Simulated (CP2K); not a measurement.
Set up this calculation in CP2K 2026.2, as the native input.

| Quantity | Value |
| --- | --- |
| Task | band structure |
| Functional | PBE |
| Potentials or basis | GTH_POTENTIALS Zr GTH-PBE-q12, O GTH-PBE-q6; TZVP-MOLOPT-SR-GTH, TZVP-MOLOPT-GTH basis |
| Density cutoff | 9524 eV |
| k mesh | 4 × 4 × 4 |
| Occupations | fermi-dirac, width 0.05 eV |
| Spin | no spin polarisation |
| SCF solver | diagonalisation with k points |
| Quickstep method | GPW |
| EPS_DEFAULT | 1.0E-9 |
| EPS_SCF | 1.0E-6 |
| MAX_SCF | 100 |
| SCF_GUESS | ATOMIC |
| k points reduced by the point group | yes |
| Mesh centred on Gamma | yes |
| CHOLESKY | OFF |
| EPS_EIGVAL | 1.0E-7 |
| MIXING METHOD | BROYDEN_MIXING |
| MIXING ALPHA | 0.4 |
| NBUFFER | 8 |
| NGRIDS | 5 |
| Basis sets | Zr TZVP-MOLOPT-SR-GTH-q12, O TZVP-MOLOPT-GTH-q6 |
| Potentials | Zr GTH-PBE-q12 of GTH_POTENTIALS, O GTH-PBE-q6 of GTH_POTENTIALS |
| ADDED_MOS | [42] |
| Points a segment of the path (NPOINTS) | 8 |
| Bands added on the path | 2 |
| REL_CUTOFF (Ry) | 60 Ry |
| MIXING BETA (1/bohr) | 1.5 1/bohr |
| CUTOFF of the grids | 700 Ry |

Crystal: ZrO2.

```
Zr O
1.0
     5.26000    0.00000    0.00000
     0.00000    5.06800    0.00000
     0.00000    0.00000    5.07700
Zr O
4 8
Direct
  0.53000 0.73300 0.25000
  0.47000 0.26700 0.75000
  0.03000 0.26700 0.25000
  0.97000 0.73300 0.75000
  0.72900 0.46300 0.50000
  0.27100 0.53700 0.00000
  0.22900 0.53700 0.50000
  0.77100 0.46300 0.00000
  0.86100 0.93200 0.39400
  0.13900 0.06800 0.89400
  0.36100 0.06800 0.39400
  0.63900 0.93200 0.89400
```

Measurements of this composition are mostly on another form, of space group No. 14.

These files were run (other wordings do the same):

zro2_bands.inp

```
&GLOBAL
  PROJECT zro2_bands
  RUN_TYPE ENERGY_FORCE
  PRINT_LEVEL LOW
&END GLOBAL
&FORCE_EVAL
  METHOD QS
  STRESS_TENSOR ANALYTICAL
  &DFT
    BASIS_SET_FILE_NAME BASIS_MOLOPT_UCL
    BASIS_SET_FILE_NAME BASIS_MOLOPT
    POTENTIAL_FILE_NAME GTH_POTENTIALS
    &MGRID
      CUTOFF 700
      REL_CUTOFF 60
      NGRIDS 5
    &END MGRID
    &QS
      METHOD GPW
      EPS_DEFAULT 1.0E-9
    &END QS
    &KPOINTS
      SCHEME MONKHORST-PACK 4 4 4
      GAMMA_CENTERED T
      SYMMETRY T
      SYMMETRY_BACKEND SPGLIB
    &END KPOINTS
    &SCF
      SCF_GUESS ATOMIC
      EPS_SCF 1.0E-6
      MAX_SCF 100
      ADDED_MOS 42
      CHOLESKY OFF
      EPS_EIGVAL 1.0E-7
      &DIAGONALIZATION ON
        ALGORITHM STANDARD
      &END DIAGONALIZATION
      &MIXING ON
        METHOD BROYDEN_MIXING
        ALPHA 0.4
        BETA 1.5
        NBUFFER 8
      &END MIXING
      &SMEAR ON
        METHOD FERMI_DIRAC
        ELECTRONIC_TEMPERATURE [K] 580.226
      &END SMEAR
    &END SCF
    &XC
      &XC_FUNCTIONAL PBE
      &END XC_FUNCTIONAL
    &END XC
    &PRINT
      &KPOINTS ON
      &END KPOINTS
      &MULLIKEN ON
      &END MULLIKEN
      &MO ON
        ENERGIES T
        OCCUPATION_NUMBERS T
        &EACH
          QS_SCF 0
        &END EACH
        ADD_LAST NUMERIC
      &END MO
      &BAND_STRUCTURE
        FILE_NAME bands.bs
        ADDED_MOS 2
        &KPOINT_SET
          UNITS B_VECTOR
          NPOINTS 8
          SPECIAL_POINT GAMMA 0.00000000 0.00000000 0.00000000
          SPECIAL_POINT X 0.00000000 0.50000000 0.00000000
          SPECIAL_POINT S 0.00000000 0.50000000 0.50000000
          SPECIAL_POINT Y 0.00000000 0.00000000 0.50000000
          SPECIAL_POINT GAMMA 0.00000000 0.00000000 0.00000000
          SPECIAL_POINT Z 0.50000000 0.00000000 0.00000000
          SPECIAL_POINT U 0.50000000 0.50000000 0.00000000
          SPECIAL_POINT R 0.50000000 0.50000000 0.50000000
          SPECIAL_POINT T 0.50000000 0.00000000 0.50000000
          SPECIAL_POINT Z 0.50000000 0.00000000 0.00000000
        &END KPOINT_SET
        &KPOINT_SET
          UNITS B_VECTOR
          NPOINTS 8
          SPECIAL_POINT Y 0.00000000 0.00000000 0.50000000
          SPECIAL_POINT T 0.50000000 0.00000000 0.50000000
        &END KPOINT_SET
        &KPOINT_SET
          UNITS B_VECTOR
          NPOINTS 8
          SPECIAL_POINT U 0.50000000 0.50000000 0.00000000
          SPECIAL_POINT X 0.00000000 0.50000000 0.00000000
        &END KPOINT_SET
        &KPOINT_SET
          UNITS B_VECTOR
          NPOINTS 8
          SPECIAL_POINT S 0.00000000 0.50000000 0.50000000
          SPECIAL_POINT R 0.50000000 0.50000000 0.50000000
        &END KPOINT_SET
      &END BAND_STRUCTURE
    &END PRINT
  &END DFT
  &SUBSYS
    &CELL
      A 5.2600000000 0.0000000000 0.0000000000
      B 0.0000000000 5.0680000000 0.0000000000
      C 0.0000000000 0.0000000000 5.0770000000
      PERIODIC XYZ
    &END CELL
    &COORD
      SCALED
      Zr  0.5300000000 0.7330000000 0.2500000000
      Zr  0.4700000000 0.2670000000 0.7500000000
      Zr  0.0300000000 0.2670000000 0.2500000000
      Zr  0.9700000000 0.7330000000 0.7500000000
      O   0.7290000000 0.4630000000 0.5000000000
      O   0.2710000000 0.5370000000 0.0000000000
      O   0.2290000000 0.5370000000 0.5000000000
      O   0.7710000000 0.4630000000 0.0000000000
      O   0.8610000000 0.9320000000 0.3940000000
      O   0.1390000000 0.0680000000 0.8940000000
      O   0.3610000000 0.0680000000 0.3940000000
      O   0.6390000000 0.9320000000 0.8940000000
    &END COORD
    &KIND Zr
      BASIS_SET TZVP-MOLOPT-SR-GTH-q12
      POTENTIAL GTH-PBE-q12
    &END KIND
    &KIND O
      BASIS_SET TZVP-MOLOPT-GTH-q6
      POTENTIAL GTH-PBE-q6
    &END KIND
    &PRINT
      &ATOMIC_COORDINATES ON
      &END ATOMIC_COORDINATES
      &CELL ON
      &END CELL
    &END PRINT
  &END SUBSYS
  &PRINT
    &FORCES ON
    &END FORCES
    &STRESS_TENSOR ON
    &END STRESS_TENSOR
  &END PRINT
&END FORCE_EVAL
```

Potentials or basis: GTH_POTENTIALS Zr GTH-PBE-q12, O GTH-PBE-q6; TZVP-MOLOPT-SR-GTH, TZVP-MOLOPT-GTH basis.

The run is started by

```sh
$ OMP_NUM_THREADS=1 cp2k.psmp -i zro2_bands.inp -o zro2_bands.out
```

Results of the run:

The pressure is 5.8 GPa, the largest force is 0.252 eV/Å and the band gap on the k mesh is 3.80 eV, indirect (least direct gap 3.94 eV). The band gap along the path is 3.80 eV, indirect (least direct gap 3.92 eV) and the mulliken charges are Zr +1.04; O -0.58, -0.46 e.

Caveat: Mulliken charges move with the basis; the basis of atomic orbitals isn't converged, which shifts pressures, moduli and gaps.

Wall time 4.1 min on 1 thread of Arm Neoverse V1, on a shared host, peak memory 1.4 GiB.
